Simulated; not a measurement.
# LuSb2 (C222): a series of runs, part 2 of 2

## (5) Single point, PBE

input.yaml

```yaml
crystal:
  lattice:
    - [1.642893, -3.155047, 0.0]
    - [1.642893, 3.155047, 0.0]
    - [0.0, 0.0, 8.628783]
  atoms:
    - { symbol: Lu, position: [0.0, 0.0, 0.0] }
    - { symbol: Sb, position: [0.0, 0.5, 0.288573] }
    - { symbol: Sb, position: [0.5, 0.0, 0.711427] }
hamiltonian:
  xc: pbe
  pseudopotentials: { kind: paw, source: dft }
kpoints:
  mp_grid: { grid: [9, 9, 3] }
scf:
  occupations: { method: fermi_dirac, width: 0.05 }
output:
  forces: true
  stress: true
  eigenvalues: true
```

Potentials or basis: built-in PAW earlier set.

On the command line:

```
$ dft run input.yaml --threads 2 --pin off --max-ram 5632MiB --backend cpu --events-out ev --progress --plain --runs-dir out
```

Standard output:

```text
Warning: RAYON_NUM_THREADS=2 ignored (pool sized by the plan → 2); use --threads N
Engine: dft, aarch64-unknown-linux-gnu
Pseudopotentials: kind: paw
Pseudopotential: Lu, paw, valence charge 25, recommended cutoff 680 eV (normal), Lu.paw
Pseudopotential: Sb, paw, valence charge 21, recommended cutoff 460 eV (normal), Sb.paw
Functional definition: PBE
  parameter kappa = 0.804
  parameter beta = 0.06672455060314922
  exchange = pbe_x(kappa = kappa, mu = beta*pi^2/3)
  correlation = pbe_c(beta = beta)
Crystal: 3 atoms, lattice volume = 89.453 Å³
Basis set: ecut = 680 eV, 3623 PW (Γ), exchange–correlation on 64×64×150 points (8 copies of the dense FFT grid, shifted against one another)
Bands: 41, of which v1, the nominal top of the filled ones, is band 34 counted from 1 (33 counted from 0)
Symmetry: 4 space group operations
Space group: C222 (ITA 21), of the structure as read, at distance tolerance 4.5e-5 Å
k-points: 50 of 243 (time reversal used)
Non-local potential: Lu, projectors of the file, l = 0: 3, l = 1: 3, l = 2: 2, l = 3: 3
Non-local potential: Sb, projectors of the file, l = 0: 2, l = 1: 4, l = 2: 3, l = 3: 2
PAW form: soft (Blöchl's): semilocal exchange-correlation on the pseudo side does not see the compensation charge
PAW one-centre angular grid: Lu, 590 points (default); XC on 64 Gauss nodes
PAW one-centre angular grid: Sb, 590 points (default); XC on 64 Gauss nodes
Initial density: superposition of atomic densities (chi_scale 0.1, normalization cell, long waves kept (reshape's long-wave potential 0.60 eV rms))
Initial wavefunctions: pseudopotential atomic-orbital guess
Functional: x = pbe(κ = 0.804, μ = 0.2195149727645171), c = pbe(β = 0.06672455060314922)
SCF iter   1: F=—  HF=-33280.701586 eV  |F-HF|=—  |Δ(HF+E_count)|=         —  Δρ=1.33e-1  dr2=1.49e2  ethr=3.10e-3  ⟨swp⟩=7.2  Hψ=8416  notcnv=0
preconditioner: auto → LDOS  [metal: Δε(μ)=0.014 eV  Ē_g=17.785 eV  σ=0.050 eV  W_gap=0.07  n_scr=28 (ndim 8)  ℏωp=26.9 eV  f_vac=0.038  D(μ)=2.80/eV (n_scr^D=24)  β→1.0]
SCF iter   2: F=—  HF=-33266.545892 eV  |F-HF|=—  |Δ(HF+E_count)|=    1.42e1  Δρ=8.59e-2  dr2=4.43e0  ethr=3.10e-3  ⟨swp⟩=6.6  Hψ=5762  notcnv=0  defer=76
SCF iter   3: F=—  HF=-33266.699721 eV  |F-HF|=—  |Δ(HF+E_count)|=   1.54e-1  Δρ=6.59e-2  dr2=1.96e0  ethr=3.10e-3  ⟨swp⟩=5.7  Hψ=6810  notcnv=0  defer=80
SCF iter   4: F=—  HF=-33265.428142 eV  |F-HF|=—  |Δ(HF+E_count)|=    1.27e0  Δρ=9.98e-3  dr2=5.27e-2  ethr=2.92e-3  ⟨swp⟩=3.2  Hψ=4414  notcnv=0  defer=80
SCF iter   5: F=—  HF=-33265.408660 eV  |F-HF|=—  |Δ(HF+E_count)|=   1.95e-2  Δρ=3.27e-3  dr2=6.58e-3  ethr=7.86e-5  ⟨swp⟩=3.9  Hψ=4930  notcnv=0  defer=83
SCF iter   6: F=—  HF=-33265.410982 eV  |F-HF|=—  |Δ(HF+E_count)|=   2.32e-3  Δρ=8.87e-4  dr2=5.62e-4  ethr=9.82e-6  ⟨swp⟩=2.4  Hψ=3723  notcnv=0  defer=83
SCF iter   7: F=—  HF=-33265.411138 eV  |F-HF|=—  |Δ(HF+E_count)|=   1.56e-4  Δρ=1.82e-4  dr2=2.02e-5  ethr=8.39e-7  ⟨swp⟩=2.4  Hψ=3484  notcnv=0  defer=83
SCF iter   8: F=—  HF=-33265.411042 eV  |F-HF|=—  |Δ(HF+E_count)|=   9.51e-5  Δρ=3.16e-5  dr2=6.22e-7  ethr=3.01e-8  ⟨swp⟩=2.9  Hψ=3680  notcnv=0  defer=82
SCF iter   9: F=-33265.411043 eV  HF=-33265.411043 eV  |F-HF|=2.39e-8  |Δ(HF+E_count)|=   2.29e-7  Δρ=8.87e-6  dr2=5.45e-8  ethr=1.49e-10  ⟨swp⟩=17.2  Hψ=14705  notcnv=0
SCF 1 converged in 9 iterations: F = -33265.411043 eV  dr2 = 5.45e-8
SCF converged after 9 iterations
Free energy (F): -33265.411043 eV
Harris-Foulkes:  -33265.411043 eV  (|F-HF|=2.39e-8)
Internal energy: -33265.393869 eV  (E = F + TS)
E sigma→0 (E₀):  -33265.402456 eV
Entropy (-TS):   -0.017174 eV (-5.725 meV/atom)
Fermi energy:    11.962320 eV
--- Per-component energies (eV) ---
  E_band       = -1329.632053
  E_kinetic    = 1203.699743
  E_local      = -17036.666933  (includes V_loc(G=0)·N_el)
  E_nonlocal   = 1937.949015
  E_hartree    = 6874.048186
  E_xc         = -1996.909174
  E_vxc        = -558.287357  (∫ρ·V_xc dr)
  E_paw        = -14812.353196  (= ΣΔE_a)
  E_vpaw       = -624.439142  (= ΣTr[D̂ρ^β])
  E_aug_tail   = -0.000050  (compensation charges beyond the density's cutoff)
  E_ewald      = -9435.161459
  E_smearing   = -0.017174  (= −TS)
  E_closure    = -0.000000  (closes the sum)
  Σ components = -33265.411043   (vs F -33265.411043, Δ=0.00e0)
--- Forces (eV/Å), atoms counted from 1 ---
  atom   1  Lu     0.00000000     0.00000000    -0.00000000
  atom   2  Sb    -0.00000000     0.00000000    -0.00161504
  atom   3  Sb    -0.00000000     0.00000000     0.00161504
  max |Σ_I F_I| component: 2.56e-16 eV/Å
--- Stress (GPa, compression-positive) ---
        0.494969      -0.000000      -0.000000
       -0.000000      -1.384383       0.000000
       -0.000000       0.000000      -0.138121
  P = ⅓ Tr σ = -0.3425 GPa (-3.425 kbar)
--- Band table (eV; the first three rows and the last of 50) ---
  k-point 0: bands = ["-84.9395", "-84.9395", "-84.9057", "-84.9057", "-84.8069", "-84.8069", "-44.1865", "-16.8022", "-16.8005", "-16.7646", "-16.7634", "-16.6647", "-16.6628", "-16.6589", "-16.6537", "-16.6532", "-16.6510", "-14.9147", "-14.6982", "-14.6291", "0.9539", "1.6989", "6.8429", "6.9754", "7.0052", "7.0267", "7.0534", "7.0542", "7.0563", "7.0849", "10.8376", "11.0721", "13.6376", "14.2523", "15.0249", "15.1182", "16.7825", "16.8092", "16.8807", "17.1308", "18.4968"]
  k-point 1: bands = ["-84.9395", "-84.9395", "-84.9057", "-84.9057", "-84.8069", "-84.8069", "-44.1865", "-16.8020", "-16.8007", "-16.7649", "-16.7631", "-16.6645", "-16.6632", "-16.6575", "-16.6550", "-16.6548", "-16.6494", "-14.9147", "-14.6982", "-14.6291", "1.1107", "1.4785", "6.9755", "7.0046", "7.0219", "7.0344", "7.0535", "7.0542", "7.0849", "7.4219", "9.2543", "12.1923", "13.6504", "14.1880", "15.0929", "15.1341", "16.5801", "17.0289", "17.2038", "17.6189", "18.2837"]
  k-point 2: bands = ["-84.9396", "-84.9396", "-84.9058", "-84.9058", "-84.8069", "-84.8069", "-44.1835", "-16.7933", "-16.7914", "-16.7661", "-16.7639", "-16.6659", "-16.6644", "-16.6622", "-16.6569", "-16.6497", "-16.6476", "-14.9049", "-14.7148", "-14.6791", "1.1683", "1.8882", "6.9829", "7.0043", "7.0103", "7.0296", "7.0454", "7.0522", "7.0736", "7.1698", "10.9066", "11.3373", "13.5312", "13.9027", "14.4415", "14.6173", "15.6320", "16.1189", "16.7084", "17.1300", "17.9460"]
  k-point 49: bands = ["-84.9397", "-84.9397", "-84.9061", "-84.9061", "-84.8069", "-84.8069", "-44.1738", "-16.8038", "-16.8033", "-16.7320", "-16.7315", "-16.6921", "-16.6774", "-16.6633", "-16.6582", "-16.6281", "-16.6237", "-14.9959", "-14.8495", "-14.6814", "3.1281", "3.5144", "6.9965", "7.0201", "7.0247", "7.0376", "7.0424", "7.0571", "7.0588", "7.5626", "8.1626", "9.7177", "10.8326", "11.4729", "14.4287", "15.0457", "15.4835", "15.7739", "16.7355", "16.7711", "17.9449"]
```

Run time: 23 s. Hardware: 2 threads of Arm Neoverse V1, shared host; peak memory 0.57 GiB.

Results:

```
Free energy            : -33265.4110 eV
Pressure               : -0.3 GPa
Band gap on the k mesh : none (metal or under the smearing width)
```

Levels at points of the mesh, in eV from the Fermi level:
```tsv
k point	band 32	band 33	band 34	band 35	band 36	band 37
(0.00, 0.00, 0.00)	-0.89	1.68	2.29	3.06	3.16	4.82
```

## (6) Summary

| potentials or basis | cutoff (eV) | gap on the mesh (eV) | pressure (GPa) | largest force (eV/Å) |
| --- | --- | --- | --- | --- |
| JTH PAW | 1950 | none | -0.4 | 0.01 |
| PseudoDojo standard (PBE files) | 1361 | none | -0.4 | 0.01 |
| PseudoDojo stringent (PBE files) | 1361 | none | -0.3 | 0.01 |
| built-in PAW earlier set | 680 | none | -0.3 | - |

Alike in all rows: task single point; level PBE; no spin polarisation; cell as given; k mesh 9 × 9 × 3; smearing fermi-dirac 0.05 eV.

Total energies depend on the potentials used, so only differences within one code and one set of settings carry meaning.
